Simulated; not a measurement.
Crystal: LaN.

```xyz
4
Lattice="4.4585 0.0000 0.0000 0.0000 4.4585 0.0000 0.0000 0.0000 3.7561" Properties=species:S:1:pos:R:3 pbc="T T T"
La    0.0000    2.2292    2.7739
La    2.2292    0.0000    0.9822
N     0.0000    0.0000    0.0000
N     2.2292    2.2292    0.0000
```

The cell comes from a database or a generator and needn't be the stable form of this composition.

* Program: an electronic-structure code
* Task: single point
* Functional: PBE
* Potentials or basis: all-electron LAPW, scalar-relativistic
* Cutoff: 253 eV (chosen from the basis error)
* Basis error allowed: 0.001 eV/atom
* k mesh: 6 × 6 × 7
* Occupations: fermi-dirac, width 0.05 eV
* Spin: no spin polarisation

On this cell: pressure 0.0 GPa; largest force 0.020 eV/Å; band gap on the k mesh 1.69 eV, indirect (least direct gap 1.96 eV).

The same run follows on a disturbed copy (atoms moved at random, drawn with an rms of 0.05 Å):

```xyz
4
Lattice="4.4585 0.0000 0.0000 0.0000 4.4585 0.0000 0.0000 0.0000 3.7561" Properties=species:S:1:pos:R:3 pbc="T T T"
La   -0.0111    2.2897    2.7432
La    2.1897    0.0048    0.9840
N     0.0103    0.0327    0.0333
N     2.2048    2.1779    0.0578
```

**Question.** What does the disturbed cell give?

**Answer.** The energy moves by +15.4 meV/atom; pressure -0.6 GPa; largest force 0.698 eV/Å; band gap on the k mesh 1.68 eV, indirect (least direct gap 1.93 eV).

Forces in eV/Å, atoms in the order of the input:
```
La  -0.076 -0.470  0.510
La   0.219  0.189  0.153
N   -0.214 -0.275 -0.305
N    0.070  0.555 -0.359
```

Stress tensor (GPa, compression positive):
```
-0.71  0.12  0.48
 0.12 -0.16  0.54
 0.48  0.54 -0.85
```

Caveats: spin-orbit coupling is left out, which moves the levels of the heavy elements; an odd mesh through Γ misses points on the zone boundary, where band edges often lie.

Timing: of two timed runs behind this (PBE single point; inputs of 4 atoms), the shorter took 12 s of wall time and the longer 76 s, on 4 threads of AMD EPYC 7R43 (Zen 3). Launch command: `dft run input.yaml --threads 4 --pin off --max-ram 12288MiB --backend cpu --events-out ev --progress --plain --runs-dir out`. The hosts were shared, so the times are rough. The program was a development build.
